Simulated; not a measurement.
# TiRh (Pm-3m): notebook

The runs below take TiRh through single point, equation of state, with LDA.

Everything below comes from runs of the program. Logs are shortened: lines on timing, memory, paths and dates and some standing lists are left out, and cuts for length are marked.

**1. The structure**

Symmetry: Pm-3m, No. 221, cubic system. Conventional cell: a = 3.115 Å, b = 3.115 Å, c = 3.115 Å, α = 90.00°, β = 90.00°, γ = 90.00°. Rh (site symmetry m-3m) has 8 Ti at 2.70 Å as nearest neighbours. Ti (site symmetry m-3m) is surrounded by 8 Rh at 2.70 Å.

The cell comes from a database or a generator and needn't be the stable form of this composition.

**2. Single point, LDA, 14.21 Å³/atom (volume scaled by 0.94)**

input.yaml reads:

```yaml
crystal:
  lattice:
    - [3.051608605, 0.0, 0.0]
    - [0.0, 3.051608605, 0.0]
    - [0.0, 0.0, 3.051608605]
  atoms:
    - { symbol: Rh, position: [0.0, 0.0, 0.0] }
    - { symbol: Ti, position: [0.5, 0.5, 0.5] }
kpoints:
  mp_grid: { grid: [9, 9, 9] }
scf:
  occupations: { method: fermi_dirac, width: 0.05 }
hamiltonian:
  xc: lda
  pseudopotentials: { kind: all_electron, lapw: { basis_error: 0.001 } }
output:
  forces: true
  stress: true
  eigenvalues: true
```

Potentials or basis: all-electron LAPW, scalar-relativistic.

Command:

```console
dft run input.yaml --threads 1 --pin off --max-ram 3072MiB --backend cpu --events-out ev --progress --plain --runs-dir out
```

The log of the run:

```text
Warning: RAYON_NUM_THREADS=1 ignored (pool sized by the plan → 1); use --threads N
LAPW: plane waves up to 8.482 Å⁻¹, error target 1.0e-3 eV per atom; small_component_spin mean_spin; Ti in spheres of 1.293 Å, 12 of its electrons in bands, Dirac shells []; Rh in spheres of 1.350 Å, 27 of its electrons in bands, Dirac shells [] (how accurate: hamiltonian.pseudopotentials.lapw.basis_error, Limitations)
Engine: dft, aarch64-unknown-linux-gnu
Pseudopotentials: kind: all_electron
Pseudopotential: Rh, LAPW, valence charge 27, lapw/all_electron/scalar/gaussian/Rh, Koelling and Harmon's equation, gaussian nucleus
Pseudopotential: Ti, LAPW, valence charge 12, lapw/all_electron/scalar/gaussian/Ti, Koelling and Harmon's equation, gaussian nucleus
Functional definition: SPW92
  exchange = slater_x
  correlation = pw_c
Crystal: 2 atoms, lattice volume = 28.418 Å³
Basis set: ecut = 274.0948238248816 eV, 257 PW (Γ), exchange–correlation at level 2
Bands: 24, of which v1, the nominal top of the filled ones, is band 20 counted from 1 (19 counted from 0)
Symmetry: 48 space group operations
Space group: Pm-3m (ITA 221), of the structure as read, at distance tolerance 3.1e-5 Å
k-points: 35 of 729
Non-local potential: Rh, projectors of the file, none
Non-local potential: Ti, projectors of the file, none
Initial density: superposition of atomic densities (chi_scale 0.1, normalization cell, long waves kept (reshape's long-wave potential 0.00 eV rms))
Initial wavefunctions: plane waves of lowest kinetic energy (no species holds an atomic orbital)
Functional: x = slater, c = lda
iter 1 solved again at ethr=2.96e-3 eV; its pass at ethr=1.00e-1 eV (dr2=1.15e0 eV) is discarded
SCF iter   1: F=—  HF=-153249.774110 eV  |F-HF|=—  |Δ(HF+E_count)|=         —  Δρ=5.85e-2  dr2=1.16e0  ethr=2.96e-3  ⟨swp⟩=2.0  Hψ=5673  notcnv=0
preconditioner: auto → none  [metal: Δε(μ)=0.034 eV  Ē_g=5.002 eV  σ=0.050 eV  W_gap=0.17  n_scr=6 (ndim 8)  ℏωp=25.1 eV  f_vac=0.000  D(μ)=4.21/eV (n_scr^D=80)  sad-step TF]
SCF iter   2: F=—  HF=-153251.186668 eV  |F-HF|=—  |Δ(HF+E_count)|=    1.41e0  Δρ=1.00e-1  dr2=5.00e0  ethr=2.96e-3  ⟨swp⟩=2.3  Hψ=2500  notcnv=0  recentre
iter 3 solved again at ethr=2.13e-4 eV; its pass at ethr=2.96e-3 eV (dr2=8.30e-2 eV) is discarded
SCF iter   3: F=—  HF=-153248.822206 eV  |F-HF|=—  |Δ(HF+E_count)|=    2.36e0  Δρ=1.80e-2  dr2=8.32e-2  ethr=2.13e-4  ⟨swp⟩=2.0  Hψ=4285  notcnv=0
SCF iter   4: F=—  HF=-153248.739147 eV  |F-HF|=—  |Δ(HF+E_count)|=         —  Δρ=3.62e-3  dr2=2.57e-3  ethr=2.13e-4  ⟨swp⟩=2.0  Hψ=2654  notcnv=0
the basis was enlarged: its passes take 142.5 KiB over the memory plan, 1 of 1 planned eigensolver slots
SCF iter   5: F=—  HF=-153248.741876 eV  |F-HF|=—  |Δ(HF+E_count)|=   2.73e-3  Δρ=5.88e-3  dr2=1.77e-2  ethr=6.60e-6  ⟨swp⟩=2.7  Hψ=2567  notcnv=0
SCF iter   6: F=—  HF=-153248.737222 eV  |F-HF|=—  |Δ(HF+E_count)|=   4.65e-3  Δρ=2.89e-4  dr2=3.83e-5  ethr=6.60e-6  ⟨swp⟩=2.1  Hψ=2536  notcnv=0
SCF iter   7: F=—  HF=-153248.737221 eV  |F-HF|=—  |Δ(HF+E_count)|=   1.29e-6  Δρ=2.20e-4  dr2=2.48e-5  ethr=9.82e-8  ⟨swp⟩=2.0  Hψ=2532  notcnv=0
SCF iter   8: F=—  HF=-153248.737215 eV  |F-HF|=—  |Δ(HF+E_count)|=   5.71e-6  Δρ=3.62e-5  dr2=6.62e-7  ethr=6.36e-8  ⟨swp⟩=2.0  Hψ=2531  notcnv=0
SCF iter   9: F=-153248.737215 eV  HF=-153248.737215 eV  |F-HF|=5.82e-10  |Δ(HF+E_count)|=   1.79e-7  Δρ=7.02e-7  dr2=1.67e-10  ethr=1.70e-9  ⟨swp⟩=2.0  Hψ=2531  notcnv=0
SCF 1 converged in 9 iterations: F = -153248.737215 eV  dr2 = 1.67e-10
SCF converged after 9 iterations
Free energy (F): -153248.737215 eV
Harris-Foulkes:  -153248.737215 eV  (|F-HF|=5.82e-10)
Internal energy: -153248.707851 eV  (E = F + TS)
E sigma→0 (E₀):  -153248.722533 eV
Entropy (-TS):   -0.029364 eV (-14.682 meV/atom)
Fermi energy:    20.767692 eV
--- Per-component energies (eV) ---
  E_band       = -2961.412242
  E_kinetic    = 158848.806956
  E_xc         = -4753.985536
  E_electrostatic = -307343.529270  (all electrons and nuclei)
  E_smearing   = -0.029364  (= −TS)
  E_closure    = 0.000000  (closes the sum)
  E_atoms      = -153231.033743  (free atoms, spherical and without spin; not in F)
  Σ components = -153248.737215   (vs F -153248.737215, Δ=0.00e0)
  Basis errors (estimates in eV, not in F): energy 2.1e-4 per atom: plane waves 1.7e-4 (9.1e-5 summed), levels above the bands 4.3e-27, relativity 5.3e-9, radial functions 3.4e-5, core shells 6.6e-7; eigenvalues (radial functions only) 2.1e-6; not estimated: angular momenta, meshes, grids; target (lapw.basis_error) 1.0e-3; muffin-tin radii Ti 1.293 Å, Rh 1.350 Å
--- Forces (eV/Å), atoms counted from 1 ---
  atom   1  Rh     0.00000000     0.00000000    -0.00000000
  atom   2  Ti    -0.00000000     0.00000000    -0.00000000
  max |Σ_I F_I| component: 1.31e-30 eV/Å
--- Stress (GPa, compression-positive) ---
       -1.437179      -0.000000       0.000000
       -0.000000      -1.437179       0.000000
        0.000000       0.000000      -1.437179
  P = ⅓ Tr σ = -1.4372 GPa (-14.372 kbar)
--- Band table (eV; the first three rows and the last of 35) ---
  k-point 0: bands = ["-276.5627", "-276.5627", "-276.5434", "-276.5434", "-276.5434", "-58.1296", "-36.1474", "-26.0592", "-26.0592", "-26.0592", "-12.5937", "-12.5937", "-12.5937", "12.9693", "15.1319", "15.1319", "18.2144", "18.2144", "18.2144", "21.5497", "21.5497", "23.3791", "23.3791", "23.3791"]
  k-point 1: bands = ["-276.5627", "-276.5627", "-276.5434", "-276.5434", "-276.5434", "-58.1287", "-36.1453", "-26.0705", "-26.0577", "-26.0577", "-12.6254", "-12.5931", "-12.5931", "13.2230", "15.2442", "15.3088", "18.1735", "18.1735", "18.2831", "21.3446", "21.6232", "22.9840", "22.9840", "23.2671"]
  k-point 2: bands = ["-276.5627", "-276.5627", "-276.5434", "-276.5434", "-276.5434", "-58.1265", "-36.1397", "-26.0990", "-26.0540", "-26.0540", "-12.7050", "-12.5918", "-12.5918", "13.9297", "15.5626", "15.7847", "18.0775", "18.0775", "18.4707", "20.7955", "21.7853", "22.1832", "22.1832", "22.9709"]
  k-point 34: bands = ["-276.5627", "-276.5627", "-276.5434", "-276.5434", "-276.5434", "-58.1082", "-36.0770", "-26.1430", "-26.1423", "-26.1423", "-12.7999", "-12.7999", "-12.7972", "16.3714", "16.4947", "16.4947", "18.5805", "18.5805", "18.6946", "20.1478", "20.1478", "23.2086", "23.2086", "28.4221"]
```

Wall time 7.1 s (1 thread of Arm Neoverse V2, shared host); peak memory 0.3 GiB.

Results:

- Free energy: -153248.7372 eV
- Pressure: -1.4 GPa
- Band gap on the k mesh: none (metal or under the smearing width)

**3. Single point, LDA, 14.51 Å³/atom (volume scaled by 0.96)**

input.yaml, as its differences from that of step 2:

```diff
@@ -2,5 +2,5 @@
   lattice:
-    - [3.051608605, 0.0, 0.0]
-    - [0.0, 3.051608605, 0.0]
-    - [0.0, 0.0, 3.051608605]
+    - [3.0730995146, 0.0, 0.0]
+    - [0.0, 3.0730995146, 0.0]
+    - [0.0, 0.0, 3.0730995146]
   atoms:
```

Potentials or basis: all-electron LAPW, scalar-relativistic.

Command:

```console
dft run input.yaml --threads 1 --pin off --max-ram 3072MiB --backend cpu --events-out ev --progress --plain --runs-dir out
```

Wall time 7 s (1 thread of Arm Neoverse V2, shared host); peak memory 0.3 GiB.

Results (log left out):

```yaml
Free_energy: -153248.7234 eV
Pressure: -5.8 GPa
Band_gap_on_the_k_mesh: none (metal or under the smearing width)
```

**4. Single point, LDA, 14.81 Å³/atom (volume scaled by 0.98)**

input.yaml, as its differences from that of step 3:

```diff
@@ -2,5 +2,5 @@
   lattice:
-    - [3.0730995146, 0.0, 0.0]
-    - [0.0, 3.0730995146, 0.0]
-    - [0.0, 0.0, 3.0730995146]
+    - [3.0942939741, 0.0, 0.0]
+    - [0.0, 3.0942939741, 0.0]
+    - [0.0, 0.0, 3.0942939741]
   atoms:
```

Command:

```console
dft run input.yaml --threads 1 --pin off --max-ram 3072MiB --backend cpu --events-out ev --progress --plain --runs-dir out
```

Wall time 7 s (1 thread of Arm Neoverse V2, shared host); peak memory 0.3 GiB.

Results (log left out):

- Free energy: -153248.6942 eV
- Pressure: -9.6 GPa
- Band gap on the k mesh: none (metal or under the smearing width)

**5. Single point, LDA, 15.12 Å³/atom**

input.yaml, as its differences from that of step 4:

```diff
@@ -2,5 +2,5 @@
   lattice:
-    - [3.0942939741, 0.0, 0.0]
-    - [0.0, 3.0942939741, 0.0]
-    - [0.0, 0.0, 3.0942939741]
+    - [3.115202, 0.0, 0.0]
+    - [0.0, 3.115202, 0.0]
+    - [0.0, 0.0, 3.115202]
   atoms:
```

Command:

```console
dft run input.yaml --threads 1 --pin off --max-ram 3072MiB --backend cpu --events-out ev --progress --plain --runs-dir out
```

Wall time 7.4 s (1 thread of Arm Neoverse V2, shared host); peak memory 0.3 GiB.

Results (log left out):

* Free energy: -153248.6513 eV
* Pressure: -13.1 GPa
* Band gap on the k mesh: none (metal or under the smearing width)

**6. Single point, LDA, 15.42 Å³/atom (volume scaled by 1.02)**

input.yaml, as its differences from that of step 5:

```diff
@@ -2,5 +2,5 @@
   lattice:
-    - [3.115202, 0.0, 0.0]
-    - [0.0, 3.115202, 0.0]
-    - [0.0, 0.0, 3.115202]
+    - [3.1358330781, 0.0, 0.0]
+    - [0.0, 3.1358330781, 0.0]
+    - [0.0, 0.0, 3.1358330781]
   atoms:
```

Potentials or basis: all-electron LAPW, scalar-relativistic.

Command:

```console
dft run input.yaml --threads 1 --pin off --max-ram 3072MiB --backend cpu --events-out ev --progress --plain --runs-dir out
```

Wall time 8.3 s (1 thread of Arm Neoverse V2, shared host); peak memory 0.3 GiB.

The run converged. Its results:

- Free energy: -153248.5961 eV
- Pressure: -16.1 GPa
- Band gap on the k mesh: none (metal or under the smearing width)

**7. Single point, LDA, 15.72 Å³/atom (volume scaled by 1.04)**

input.yaml, as its differences from that of step 6:

```diff
@@ -2,5 +2,5 @@
   lattice:
-    - [3.1358330781, 0.0, 0.0]
-    - [0.0, 3.1358330781, 0.0]
-    - [0.0, 0.0, 3.1358330781]
+    - [3.1561962011, 0.0, 0.0]
+    - [0.0, 3.1561962011, 0.0]
+    - [0.0, 0.0, 3.1561962011]
   atoms:
```

Command:

```console
dft run input.yaml --threads 1 --pin off --max-ram 3072MiB --backend cpu --events-out ev --progress --plain --runs-dir out
```

Wall time 7.8 s (1 thread of Arm Neoverse V2, shared host); peak memory 0.3 GiB.

It converged, with:

```yaml
Free_energy: -153248.5300 eV
Pressure: -18.8 GPa
Band_gap_on_the_k_mesh: none (metal or under the smearing width)
```

**8. Single point, LDA, 16.02 Å³/atom (volume scaled by 1.06)**

input.yaml, as its differences from that of step 7:

```diff
@@ -2,5 +2,5 @@
   lattice:
-    - [3.1561962011, 0.0, 0.0]
-    - [0.0, 3.1561962011, 0.0]
-    - [0.0, 0.0, 3.1561962011]
+    - [3.1762999036, 0.0, 0.0]
+    - [0.0, 3.1762999036, 0.0]
+    - [0.0, 0.0, 3.1762999036]
   atoms:
```

Command:

```console
dft run input.yaml --threads 1 --pin off --max-ram 3072MiB --backend cpu --events-out ev --progress --plain --runs-dir out
```

It took 8.3 s on 1 thread of Arm Neoverse V2, shared host; peak memory 0.3 GiB.

It converged, with:

```
Free energy            : -153248.4542 eV
Pressure               : -21.3 GPa
Band gap on the k mesh : none (metal or under the smearing width)
```

**9. Equation of state, LDA**

Potentials or basis: all-electron LAPW, scalar-relativistic.

This step only gathers the single runs of the series.

Results:

```yaml
Equilibrium_volume: "14.12 Å³/atom (rough: see the caveat)"
Bulk_modulus: 223 GPa (rough)
```

Energy against volume, from the lowest point:
```tsv
volume (Å³/atom)	energy (meV/atom)
14.209	0.00
14.511	6.88
14.813	21.49
15.116	42.97
15.418	70.58
15.720	103.63
16.023	141.52
```

Caveat: the minimum lies near or beyond the end of the volumes run.
